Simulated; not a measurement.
input.yaml

```yaml
crystal:
  lattice:
    - [1.75155, 1.011257864, 9.357]
    - [-1.75155, 1.011257864, 9.357]
    - [0.0, -2.022515728, 9.357]
  atoms:
    - { symbol: Zr, position: [0.2092, 0.2092, 0.2092] }
    - { symbol: Zr, position: [0.7908, 0.7908, 0.7908] }
    - { symbol: Br, position: [0.3917, 0.3917, 0.3917] }
    - { symbol: Br, position: [0.6083, 0.6083, 0.6083] }
basis:
  ecutwfc: 420
kpoints:
  mp_grid: { grid: [12, 12, 12] }
hamiltonian:
  xc: pbe
  dispersion: d3bj
scf:
  occupations: { method: gaussian, width: 0.1 }
output:
  forces: true
  stress: true
  eigenvalues: true
  write_density: true
  write_potential: true
  elf: true
  volumetric_format: npy
relax:
  adjacent_minimum: "off"
  f_tol: 0.02
  max_steps: 70
  cell: { stress_tol: 0.1 }
```

Command:
```bash
dft run input.yaml --threads 2 --pin off --max-ram 5120MiB --backend cpu --events-out ev --progress --plain --runs-dir out
```

All numbers below come from an electronic-structure code, DFT PBE+D3(BJ), scalar-relativistic, plane waves, PAW.

From the run's log, abridged:

```
Pseudopotentials: kind: paw
Pseudopotential: Zr, paw, valence charge 12, recommended cutoff 420 eV (normal)
Pseudopotential: Br, paw, valence charge 7, recommended cutoff 420 eV (normal)
Functional definition: PBE
Crystal: 4 atoms, lattice volume = 99.443 Å³
Basis set: ecut = 420 eV, 1927 PW (Γ), FFT grids on a1−a2, a2, −a2+a3, exchange–correlation on 48×128×48 points (8 copies of the dense FFT grid, shifted against one another)
Bands: 23, of which v1, the nominal top of the filled ones, is band 19 counted from 1 (18 counted from 0)
Symmetry: 12 space group operations
Space group: R-3m (ITA 166), of the structure as read, at distance tolerance 4.6e-5 Å
k-points: 189 of 1728
Initial density: superposition of atomic densities (neutral atoms: chi_scale 0, normalization atom), corrected by the library's trained network
Initial wavefunctions: pseudopotential atomic-orbital guess
Functional: x = pbe(κ = 0.804, μ = 0.21951497), c = pbe(β = 0.06672455)
SCF iter   1: F=—  HF=-13939.561874 eV  |F-HF|=—  |Δ(HF+E_count)|=         —  Δρ=3.13e-3  dr2=3.58e-3  ethr=1.77e-3  ⟨swp⟩=5.9  Hψ=21023  notcnv=0
SCF iter   2: F=—  HF=-13939.567455 eV  |F-HF|=—  |Δ(HF+E_count)|=   5.58e-3  Δρ=5.54e-4  dr2=9.67e-4  ethr=9.42e-6  ⟨swp⟩=2.2  Hψ=9843  notcnv=0
SCF iter   3: F=—  HF=-13939.567648 eV  |F-HF|=—  |Δ(HF+E_count)|=   1.92e-4  Δρ=5.39e-4  dr2=1.87e-3  ethr=2.55e-6  ⟨swp⟩=2.1  Hψ=6319  notcnv=0
SCF iter   4: F=—  HF=-13939.567317 eV  |F-HF|=—  |Δ(HF+E_count)|=   3.30e-4  Δρ=7.33e-5  dr2=6.21e-6  ethr=2.55e-6  ⟨swp⟩=2.0  Hψ=6060  notcnv=0
SCF iter   5: F=—  HF=-13939.567312 eV  |F-HF|=—  |Δ(HF+E_count)|=   5.18e-6  Δρ=2.25e-5  dr2=5.42e-7  ethr=1.63e-8  ⟨swp⟩=2.1  Hψ=6530  notcnv=0
SCF iter   6: F=-13939.567312 eV  HF=-13939.567312 eV  |F-HF|=3.25e-8  |Δ(HF+E_count)|=   1.16e-7  Δρ=6.36e-6  dr2=1.76e-8  ethr=2.63e-10  ⟨swp⟩=12.0  Hψ=35581  notcnv=0
SCF 1 converged in 6 iterations: F = -13939.567312 eV  dr2 = 1.76e-8
relax step   1: F+E_penalty+E_count = -13939.56731219 eV  Δ(F+E_penalty+E_count) = +0.000e0 eV  max|allowed force component| = 5.833e-1 eV/Å  Δτ_max = 0.0000 Å  P = -0.255 GPa  Ω = 99.443 Å³  (6 SCF iters, dr2 threshold 1.00e-7 eV, accepted)
Crystal: 4 atoms, lattice volume = 94.207 Å³
Basis set: ecut = 420 eV, 1825 PW (Γ), FFT grids on a1−a2, a2, −a2+a3, exchange–correlation on 48×128×48 points (8 copies of the dense FFT grid, shifted against one another)
Initial density: handed on by an earlier stage of this run
Initial wavefunctions: those handed on with the density
SCF iter   1: F=—  HF=-13939.277674 eV  |F-HF|=—  |Δ(HF+E_count)|=         —  Δρ=2.23e-2  dr2=3.12e0  ethr=3.10e-3  ⟨swp⟩=8.3  Hψ=24165  notcnv=0
SCF iter   2: F=—  HF=-13940.417815 eV  |F-HF|=—  |Δ(HF+E_count)|=    1.14e0  Δρ=3.59e-2  dr2=8.94e0  ethr=3.10e-3  ⟨swp⟩=3.8  Hψ=11165  notcnv=0  recentre
SCF iter   3: F=—  HF=-13938.818225 eV  |F-HF|=—  |Δ(HF+E_count)|=    1.60e0  Δρ=4.50e-3  dr2=6.02e-2  ethr=3.10e-3  ⟨swp⟩=3.4  Hψ=9523  notcnv=0
SCF iter   4: F=—  HF=-13938.807643 eV  |F-HF|=—  |Δ(HF+E_count)|=   1.06e-2  Δρ=1.97e-3  dr2=4.01e-3  ethr=1.58e-4  ⟨swp⟩=2.0  Hψ=6813  notcnv=0
SCF iter   5: F=—  HF=-13938.808178 eV  |F-HF|=—  |Δ(HF+E_count)|=   5.35e-4  Δρ=9.25e-4  dr2=4.12e-3  ethr=1.05e-5  ⟨swp⟩=2.0  Hψ=6495  notcnv=0
SCF iter   6: F=—  HF=-13938.807515 eV  |F-HF|=—  |Δ(HF+E_count)|=   6.63e-4  Δρ=1.74e-4  dr2=1.68e-4  ethr=1.05e-5  ⟨swp⟩=2.0  Hψ=5269  notcnv=0
SCF iter   7: F=—  HF=-13938.807496 eV  |F-HF|=—  |Δ(HF+E_count)|=   1.88e-5  Δρ=4.23e-5  dr2=6.39e-6  ethr=4.43e-7  ⟨swp⟩=2.0  Hψ=5820  notcnv=0
SCF iter   8: F=-13938.807495 eV  HF=-13938.807495 eV  |F-HF|=1.12e-8  |Δ(HF+E_count)|=   1.12e-6  Δρ=5.85e-6  dr2=2.82e-8  ethr=1.05e-9  ⟨swp⟩=11.3  Hψ=39403  notcnv=0
SCF 2 converged in 8 iterations: F = -13938.807495 eV  dr2 = 2.82e-8
relax step   2: F+E_penalty+E_count = -13938.80749501 eV  Δ(F+E_penalty+E_count) = +7.598e-1 eV  max|allowed force component| = 4.831e0 eV/Å  Δτ_max = 0.1936 Å  P = +7.667 GPa  Ω = 94.207 Å³  energy of the carried Pulay correction = +5.758e-4 eV  (8 SCF iters, dr2 threshold 4.00e-7 eV, rejected (line search))
Crystal: 4 atoms, lattice volume = 95.612 Å³
Basis set: ecut = 420 eV, 1873 PW (Γ), FFT grids on a1−a2, a2, −a2+a3, exchange–correlation on 48×128×48 points (8 copies of the dense FFT grid, shifted against one another)
SCF iter   1: F=—  HF=-13939.811314 eV  |F-HF|=—  |Δ(HF+E_count)|=         —  Δρ=1.87e-2  dr2=9.53e-1  ethr=2.51e-3  ⟨swp⟩=1.0  Hψ=27436  notcnv=0
SCF iter   2: F=—  HF=-13939.669950 eV  |F-HF|=—  |Δ(HF+E_count)|=   1.41e-1  Δρ=1.04e-2  dr2=3.86e-1  ethr=2.51e-3  ⟨swp⟩=2.0  Hψ=4817  notcnv=0
SCF iter   3: F=—  HF=-13939.577708 eV  |F-HF|=—  |Δ(HF+E_count)|=   9.22e-2  Δρ=2.14e-3  dr2=1.76e-2  ethr=1.02e-3  ⟨swp⟩=2.4  Hψ=7407  notcnv=0
SCF iter   4: F=—  HF=-13939.574163 eV  |F-HF|=—  |Δ(HF+E_count)|=   3.54e-3  Δρ=6.27e-4  dr2=8.93e-4  ethr=4.63e-5  ⟨swp⟩=2.0  Hψ=5598  notcnv=0
SCF iter   5: F=—  HF=-13939.574119 eV  |F-HF|=—  |Δ(HF+E_count)|=   4.38e-5  Δρ=1.53e-4  dr2=6.82e-5  ethr=2.35e-6  ⟨swp⟩=2.0  Hψ=5864  notcnv=0
SCF iter   6: F=—  HF=-13939.574129 eV  |F-HF|=—  |Δ(HF+E_count)|=   9.69e-6  Δρ=4.87e-5  dr2=1.12e-5  ethr=1.79e-7  ⟨swp⟩=2.1  Hψ=6057  notcnv=0
SCF iter   7: F=—  HF=-13939.574127 eV  |F-HF|=—  |Δ(HF+E_count)|=   1.62e-6  Δρ=1.96e-5  dr2=2.25e-6  ethr=2.95e-8  ⟨swp⟩=2.0  Hψ=5462  notcnv=0
SCF iter   8: F=—  HF=-13939.574128 eV  |F-HF|=—  |Δ(HF+E_count)|=   1.19e-6  Δρ=8.53e-6  dr2=1.79e-7  ethr=5.91e-9  ⟨swp⟩=2.0  Hψ=5726  notcnv=0
SCF iter   9: F=—  HF=-13939.574129 eV  |F-HF|=—  |Δ(HF+E_count)|=   1.04e-7  Δρ=2.49e-6  dr2=1.13e-8  ethr=4.71e-10  ⟨swp⟩=2.0  Hψ=6023  notcnv=0
SCF iter  10: F=—  HF=-13939.574129 eV  |F-HF|=—  |Δ(HF+E_count)|=   8.80e-9  Δρ=5.02e-7  dr2=2.42e-10  ethr=2.98e-11  ⟨swp⟩=2.0  Hψ=6319  notcnv=0
SCF iter  11: F=-13939.574129 eV  HF=-13939.574129 eV  |F-HF|=0.00e0  |Δ(HF+E_count)|=  2.80e-10  Δρ=1.16e-7  dr2=1.71e-11  ethr=1.00e-12  ⟨swp⟩=7.7  Hψ=23919  notcnv=0
the search or the solves at the SCF's close seem to have found levels that the self-consistency loop had missed (the run counts 3). By its estimate they hold under 1e-12 electrons; where the run keeps them, the occupations were computed again with them
SCF 3 converged in 11 iterations: F = -13939.574129 eV  dr2 = 1.71e-11
relax step   3: F+E_penalty+E_count = -13939.57412860 eV  Δ(F+E_penalty+E_count) = -6.816e-3 eV  max|allowed force component| = 1.511e-1 eV/Å  Δτ_max = 0.0938 Å  P = +0.475 GPa  Ω = 95.612 Å³  energy of the carried Pulay correction = +4.182e-4 eV  (11 SCF iters, accepted)
Crystal: 4 atoms, lattice volume = 98.049 Å³
Basis set: ecut = 420 eV, 1903 PW (Γ), FFT grids on a1−a2, a2, −a2+a3, exchange–correlation on 48×128×48 points (8 copies of the dense FFT grid, shifted against one another)
SCF iter   1: F=—  HF=-13939.634343 eV  |F-HF|=—  |Δ(HF+E_count)|=         —  Δρ=5.07e-3  dr2=2.48e-1  ethr=6.54e-4  ⟨swp⟩=1.0  Hψ=26116  notcnv=0
SCF iter   2: F=—  HF=-13939.803731 eV  |F-HF|=—  |Δ(HF+E_count)|=   1.69e-1  Δρ=1.32e-2  dr2=1.23e0  ethr=6.54e-4  ⟨swp⟩=3.2  Hψ=7799  notcnv=0  recentre
SCF iter   3: F=—  HF=-13939.589388 eV  |F-HF|=—  |Δ(HF+E_count)|=   2.14e-1  Δρ=7.44e-4  dr2=2.64e-3  ethr=6.54e-4  ⟨swp⟩=2.4  Hψ=8394  notcnv=0
SCF iter   4: F=—  HF=-13939.588852 eV  |F-HF|=—  |Δ(HF+E_count)|=   5.36e-4  Δρ=2.77e-4  dr2=5.06e-5  ethr=6.95e-6  ⟨swp⟩=2.0  Hψ=6236  notcnv=0
SCF iter   5: F=—  HF=-13939.588856 eV  |F-HF|=—  |Δ(HF+E_count)|=   4.18e-6  Δρ=5.36e-5  dr2=3.28e-6  ethr=1.33e-7  ⟨swp⟩=2.4  Hψ=7314  notcnv=0
SCF iter   6: F=-13939.588857 eV  HF=-13939.588857 eV  |F-HF|=2.94e-8  |Δ(HF+E_count)|=   6.65e-7  Δρ=1.07e-5  dr2=1.11e-7  ethr=1.05e-9  ⟨swp⟩=13.0  Hψ=38571  notcnv=0
SCF 4 converged in 6 iterations: F = -13939.588857 eV  dr2 = 1.11e-7
relax step   4: F+E_penalty+E_count = -13939.58885684 eV  Δ(F+E_penalty+E_count) = -1.473e-2 eV  max|allowed force component| = 1.238e-1 eV/Å  Δτ_max = 0.0649 Å  P = +0.050 GPa  Ω = 98.049 Å³  energy of the carried Pulay correction = +1.502e-4 eV  (6 SCF iters, dr2 threshold 4.00e-7 eV, accepted)
Crystal: 4 atoms, lattice volume = 98.206 Å³
SCF iter   1: F=—  HF=-13939.589616 eV  |F-HF|=—  |Δ(HF+E_count)|=         —  Δρ=3.63e-4  dr2=2.52e-4  ethr=7.21e-7  ⟨swp⟩=3.1  Hψ=27645  notcnv=0
SCF iter   2: F=—  HF=-13939.589599 eV  |F-HF|=—  |Δ(HF+E_count)|=   1.71e-5  Δρ=2.73e-4  dr2=2.45e-4  ethr=6.64e-7  ⟨swp⟩=2.0  Hψ=7630  notcnv=0
SCF iter   3: F=—  HF=-13939.589546 eV  |F-HF|=—  |Δ(HF+E_count)|=   5.28e-5  Δρ=6.35e-5  dr2=2.38e-5  ethr=6.46e-7  ⟨swp⟩=2.0  Hψ=7127  notcnv=0
SCF iter   4: F=—  HF=-13939.589542 eV  |F-HF|=—  |Δ(HF+E_count)|=   3.53e-6  Δρ=2.31e-5  dr2=1.25e-6  ethr=6.27e-8  ⟨swp⟩=2.0  Hψ=6050  notcnv=0
SCF iter   5: F=-13939.589542 eV  HF=-13939.589542 eV  |F-HF|=2.19e-8  |Δ(HF+E_count)|=   2.14e-7  Δρ=7.37e-6  dr2=2.91e-8  ethr=1.05e-9  ⟨swp⟩=11.1  Hψ=34131  notcnv=0
SCF 5 converged in 5 iterations: F = -13939.589542 eV  dr2 = 2.91e-8
relax step   5: F+E_penalty+E_count = -13939.58954224 eV  Δ(F+E_penalty+E_count) = -6.854e-4 eV  max|allowed force component| = 5.720e-2 eV/Å  Δτ_max = 0.0032 Å  P = -0.097 GPa  Ω = 98.206 Å³  energy of the carried Pulay correction = +1.333e-4 eV  (5 SCF iters, dr2 threshold 4.00e-7 eV, accepted)
Crystal: 4 atoms, lattice volume = 98.250 Å³
SCF iter   1: F=—  HF=-13939.590115 eV  |F-HF|=—  |Δ(HF+E_count)|=         —  Δρ=5.20e-4  dr2=7.04e-4  ethr=1.76e-6  ⟨swp⟩=2.7  Hψ=25425  notcnv=0
SCF iter   2: F=—  HF=-13939.590593 eV  |F-HF|=—  |Δ(HF+E_count)|=   4.78e-4  Δρ=7.37e-4  dr2=3.11e-3  ethr=1.76e-6  ⟨swp⟩=2.1  Hψ=7805  notcnv=0  recentre
SCF iter   3: F=—  HF=-13939.589941 eV  |F-HF|=—  |Δ(HF+E_count)|=   6.52e-4  Δρ=1.49e-4  dr2=8.46e-5  ethr=1.76e-6  ⟨swp⟩=2.1  Hψ=6477  notcnv=0
SCF iter   4: F=—  HF=-13939.589920 eV  |F-HF|=—  |Δ(HF+E_count)|=   2.06e-5  Δρ=4.98e-5  dr2=1.48e-6  ethr=2.23e-7  ⟨swp⟩=2.0  Hψ=5784  notcnv=0
SCF iter   5: F=-13939.589921 eV  HF=-13939.589921 eV  |F-HF|=1.93e-8  |Δ(HF+E_count)|=   3.74e-7  Δρ=7.77e-6  dr2=2.58e-8  ethr=5.38e-10  ⟨swp⟩=11.6  Hψ=35818  notcnv=0
SCF 6 converged in 5 iterations: F = -13939.589921 eV  dr2 = 2.58e-8
relax step   6: F+E_penalty+E_count = -13939.58992057 eV  Δ(F+E_penalty+E_count) = -3.783e-4 eV  max|allowed force component| = 1.123e-3 eV/Å  Δτ_max = 0.0061 Å  P = +0.001 GPa  Ω = 98.250 Å³  energy of the carried Pulay correction = +1.284e-4 eV  (5 SCF iters, dr2 threshold 2.04e-7 eV, accepted)
Initial wavefunctions: pseudopotential atomic-orbital guess (no wavefunctions were taken with the density)
SCF iter   1: F=—  HF=-13939.589799 eV  |F-HF|=—  |Δ(HF+E_count)|=         —  Δρ=1.28e-5  dr2=4.13e-8  ethr=1.09e-7  ⟨swp⟩=4.1  Hψ=36084  notcnv=0
SCF iter   2: F=—  HF=-13939.589791 eV  |F-HF|=—  |Δ(HF+E_count)|=   8.04e-6  Δρ=2.59e-6  dr2=1.03e-8  ethr=1.09e-10  ⟨swp⟩=3.0  Hψ=8821  notcnv=0
SCF iter   3: F=—  HF=-13939.589791 eV  |F-HF|=—  |Δ(HF+E_count)|=  4.58e-10  Δρ=1.52e-6  dr2=1.11e-8  ethr=2.72e-11  ⟨swp⟩=2.0  Hψ=7531  notcnv=0
SCF iter   4: F=—  HF=-13939.589791 eV  |F-HF|=—  |Δ(HF+E_count)|=   2.17e-9  Δρ=8.29e-7  dr2=1.34e-9  ethr=2.72e-11  ⟨swp⟩=2.0  Hψ=5810  notcnv=0
SCF iter   5: F=-13939.589791 eV  HF=-13939.589791 eV  |F-HF|=7.46e-11  |Δ(HF+E_count)|=  3.78e-10  Δρ=2.67e-7  dr2=1.00e-10  ethr=1.00e-12  ⟨swp⟩=5.3  Hψ=24579  notcnv=0
SCF 7 converged in 5 iterations: F = -13939.589791 eV  dr2 = 1.00e-10
SCF converged after 5 iterations
Free energy (F): -13939.589791 eV
Harris-Foulkes:  -13939.589791 eV  (|F-HF|=7.46e-11)
Internal energy: -13939.586081 eV  (E = F + TS)
E sigma→0 (E₀):  -13939.587936 eV
Entropy (-TS):   -0.003710 eV (-0.928 meV/atom)
Fermi energy:    10.606748 eV
--- Per-component energies (eV) ---
  E_band       = -267.529872
  E_kinetic    = 933.277015
  E_local      = -2448.368281  (includes V_loc(G=0)·N_el)
  E_nonlocal   = 300.474813
  E_hartree    = 860.427092
  E_xc         = -852.979000
  E_vxc        = -589.971145  (∫ρ·V_xc dr)
  E_paw        = -10401.285433  (= ΣΔE_a)
  E_vpaw       = -183.796334  (= ΣTr[D̂ρ^β])
  E_aug_tail   = 0.000048  (compensation charges beyond the density's cutoff)
  E_ewald      = -2329.569358
  E_disp       = -1.562975  (pairwise vdW)
  E_smearing   = -0.003710  (= −TS)
--- Forces (eV/Å), atoms counted from 1 ---
  atom   1  Zr     0.00000000     0.00000000     0.00107662
  atom   2  Zr     0.00000000     0.00000000    -0.00107662
  atom   3  Br     0.00000000     0.00000000     0.00052764
  atom   4  Br     0.00000000     0.00000000    -0.00052764
--- Stress (GPa, compression-positive) ---
       -0.003297       0.000000       0.000000
        0.000000      -0.003297       0.000000
        0.000000       0.000000       0.008797
  P = ⅓ Tr σ = 0.0007 GPa (0.007 kbar)
--- Band table (eV; the first three rows and the last of 189) ---
  k-point 0: bands = ["-39.0123", "-38.9089", "-17.3729", "-16.8528", "-16.8514", "-16.8514", "-16.7251", "-16.7251", "-6.8980", "-6.6594", "3.6097", "4.9905", "6.9490", "6.9490", "7.1333", "7.1333", "7.8302", "8.9556", "10.7480", "10.7480", "11.2453", "11.3128", "11.3128"]
  k-point 1: bands = ["-39.0086", "-38.9082", "-17.3630", "-16.9234", "-16.8598", "-16.8071", "-16.7475", "-16.7277", "-6.8532", "-6.6240", "3.7062", "5.0432", "6.6400", "6.7028", "6.8896", "7.0871", "8.0228", "8.9279", "10.5354", "10.7675", "11.3100", "11.3961", "11.4061"]
  k-point 2: bands = ["-38.9980", "-38.9067", "-17.3369", "-17.0145", "-16.8821", "-16.8165", "-16.7779", "-16.7353", "-6.7281", "-6.5248", "3.9680", "5.1675", "5.8391", "5.9702", "6.7392", "6.9461", "8.2538", "8.8788", "10.1133", "10.8839", "11.2478", "11.6592", "11.6702"]
  k-point 188: bands = ["-39.0123", "-38.9089", "-17.3727", "-16.8530", "-16.8514", "-16.8514", "-16.7251", "-16.7251", "-6.8705", "-6.6891", "3.9318", "4.4723", "7.0244", "7.0244", "7.0528", "7.0528", "8.5083", "8.5549", "10.7277", "10.7277", "11.2440", "11.3509", "11.3509"]
--- Relaxed structure (6 steps of the walk, 5 accepted, 1 SCFs on fresh bases) ---
  F+E_penalty+E_count = -13939.58979131 eV   max|allowed force component| = 1.077e-3 eV/Å   (the final SCF, on the basis selected at the relaxed cell)
  cell:  # Å, volume = 98.2502 Å³
    - [1.74342523, 1.00656703, 9.33117305]
    - [-1.74342523, 1.00656703, 9.33117305]
    - [0.0, -2.01313406, 9.33117305]
  atoms:
    - { symbol: Zr, position: [0.20835683, 0.20835683, 0.20835683] }
    - { symbol: Zr, position: [0.79164316, 0.79164316, 0.79164316] }
    - { symbol: Br, position: [0.39077647, 0.39077647, 0.39077647] }
    - { symbol: Br, position: [0.60922352, 0.60922352, 0.60922352] }
```

The relaxation met its thresholds.

The run took 110 s on 2 threads of Arm Neoverse V2, on a shared host, peak memory 0.63 GiB.